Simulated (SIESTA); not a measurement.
## Nb3Si under changes of volume

One of the cells (19.164 Å³/atom); the others are scaled copies at fixed shape and fractional positions:

```xyz
4
Lattice="4.2479 0.0000 0.0000 0.0000 4.2479 0.0000 0.0000 0.0000 4.2479" Properties=species:S:1:pos:R:3 pbc="T T T"
Nb    2.1240    2.1240    0.0000
Nb    2.1240    0.0000    2.1240
Nb    0.0000    2.1240    2.1240
Si    0.0000    0.0000    0.0000
```

* Program: SIESTA 5.4.2
* Functional: PBE
* Potentials or basis: PseudoDojo 0.4 standard (PBE files)
* Basis: DZP (energy shift 0.003 Ry; two zetas on semicore shells)
* Grid cutoff: 800 Ry
* Energy shift: 0.003 Ry
* k mesh: 6 × 6 × 6
* Occupations: fermi-dirac, width 0.05 eV
* Spin: no spin polarisation

```tsv
volume (Å³/atom)	energy over the lowest point (meV/atom)	pressure (GPa)
17.661	0.00	-6.3
18.036	18.49	-9.2
18.412	43.53	-11.9
19.164	111.41	-16.6
19.539	152.70	-18.4
19.915	?	?
```

**Question.** What does the run at 19.915 Å³/atom give?

**Answer.** Energy over the lowest point 198.15 meV/atom; pressure -20.2 GPa.

Worked out: A Birch-Murnaghan fit of order 3 (a polynomial in V^(-2/3)) to the other rows has no minimum within the range. 

Energies are extrapolated to zero smearing.

Caveats: the basis of atomic orbitals isn't converged, which shifts pressures, moduli and gaps.

Cost: 6 timed runs behind this (PBE single point; inputs of 4 atoms) took 2.3 to 2.9 min of wall time each (median 2.6 min), on one thread of Intel Xeon 6975P-C (Granite Rapids). Launch command of the longest: `siesta < Nb3Si.fdf > Nb3Si.out 2>&1`. The hosts were shared with other jobs, which can slow a run.
